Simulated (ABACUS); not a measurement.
AgI (Iodargyrite) under changes of volume

One of the cells (34.302 Å³/atom); the others are scaled copies at fixed shape and fractional positions:

```
I Ag
1.0
     4.59000    0.00000    0.00000
    -2.29500    3.97506    0.00000
     0.00000    0.00000    7.52000
I Ag
2 2
Direct
  0.33333 0.66667 0.50000
  0.66667 0.33333 0.00000
  0.33333 0.66667 0.13000
  0.66667 0.33333 0.63000
```

- Program: ABACUS 3.10.1
- Functional: PBEsol
- Potentials or basis: PseudoDojo NC SR 0.4.1 PBEsol standard
- Cutoff: 1116 eV
- Density cutoff: 4463 eV
- Basis: plane waves
- k mesh: 7 × 7 × 4
- Occupations: fermi-dirac, width 0.05 eV
- Spin: no spin polarisation

```tsv
volume (Å³/atom)	energy over the lowest point (meV/atom)	pressure (GPa)	largest force (eV/Å)
32.243	7.28	1.6	0.106
32.929	1.92	0.8	0.098
33.616	0.00	0.0	0.090
34.302	1.09	-0.6	0.082
34.988	4.83	-1.2	0.076
35.674	10.87	-1.7	0.068
36.360	?	?	?
```

Question: What does the run at 36.360 Å³/atom give?

Answer: Energy over the lowest point 18.95 meV/atom; pressure -2.2 GPa; largest force 0.062 eV/Å.

Worked out: A Birch-Murnaghan fit of order 3 (a polynomial in V^(-2/3)) to the other rows has its minimum at 33.70 Å³/atom with B0 = V·E''(V) = 34 GPa and B' = 5.5 at fixed shape and positions, which overstates the stiffness. It gives 18.93 meV/atom at 36.360 Å³/atom, against the run's 18.95, and -dE/dV = -2.1 GPa, against -2.2.

Energies are extrapolated to zero smearing.

Run times: 7 timed runs behind this (PBEsol equation of state; inputs of 4 atoms) needed 34 to 55 s of wall time each (median 36 s), on 4 MPI ranks of Intel Xeon Platinum 8488C (Sapphire Rapids). Launch command: `OMP_NUM_THREADS=1 mpirun -np 4 abacus > log`. The hosts were shared with other jobs, which can slow a run.
